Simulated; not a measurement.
## How far is PAW off for YAl$_{2}$Si$_{2}$?

```yaml
crystal:
  lattice:
    - [4.19500, 0.00000, 0.00000]
    - [-2.09750, 3.63298, 0.00000]
    - [0.00000, 0.00000, 6.58100]
  atoms:
    - { symbol: Y, position: [0.00000, 0.00000, 0.00000] }
    - { symbol: Al, position: [0.33333, 0.66667, 0.64440] }
    - { symbol: Al, position: [0.66667, 0.33333, 0.35560] }
    - { symbol: Si, position: [0.33333, 0.66667, 0.25990] }
    - { symbol: Si, position: [0.66667, 0.33333, 0.74010] }
```

Atom numbers follow the list: Y1, Al2, Al3, Si4, Si5.

Conventional cell: a = 4.195 Å, b = 4.195 Å, c = 6.581 Å, α = 90.00°, β = 90.00°, γ = 120.00°. Y (atom 1) is surrounded by 6 Si at 2.97 Å and 6 Al at 3.37 Å. Around Al (atom 2) lie 4 Si at 2.50 to 2.53 Å. Around Si (atom 4) lie 4 Al at 2.50 to 2.53 Å.

The cell is COD entry 1521447, as deposited and not checked against the literature; nothing was relaxed.

Spin polarisation is left out, and whether a magnetic state lies lower isn't shown here.

Levels of theory: DFT, PBE, PAW with the program's default frozen-core files, scalar-relativistic; DFT, PBE, all-electron LAPW, scalar-relativistic.

For PAW: a Γ-centred 9×9×5 k mesh, Fermi–Dirac smearing of 0.05 eV, cutoff 420 eV, no spin polarisation. LAPW targets a basis error of 0.5 meV/atom. The runs share mesh, smearing and spin set-up. Plane-wave (PAW) pressures include the program's estimate of the Pulay term.

Stress and pressure are positive in compression.

Levels count from the Fermi level.

PAW results:

| quantity | PAW |
| --- | --- |
| pressure (GPa) | 0.36 |
| stress xx (GPa) | 0.47 |
| stress zz (GPa) | 0.14 |
| force on Si4, z (eV/Å) | -0.013 |
| highest filled level at A (eV) | -0.225 |
| lowest empty level at A (eV) | 0.315 |
| highest filled level at Γ (eV) | -0.323 |
| lowest empty level at Γ (eV) | 0.597 |
| highest filled level at M (eV) | -1.231 |
| lowest empty level at M (eV) | 2.038 |

Task: What does LAPW (all electrons) give for the same quantities?

Result: 
| quantity | LAPW |
| --- | --- |
| pressure (GPa) | 0.33 |
| stress xx (GPa) | 0.44 |
| stress zz (GPa) | 0.11 |
| force on Si4, z (eV/Å) | -0.011 |
| highest filled level at A (eV) | -0.226 |
| lowest empty level at A (eV) | 0.315 |
| highest filled level at Γ (eV) | -0.324 |
| lowest empty level at Γ (eV) | 0.597 |
| highest filled level at M (eV) | -1.230 |
| lowest empty level at M (eV) | 2.038 |

Of two timed runs behind this (inputs of 5 atoms), the shorter needed 31 s of wall time and the longer 37 s, on 2 threads (processor not recorded). The program was a development build.
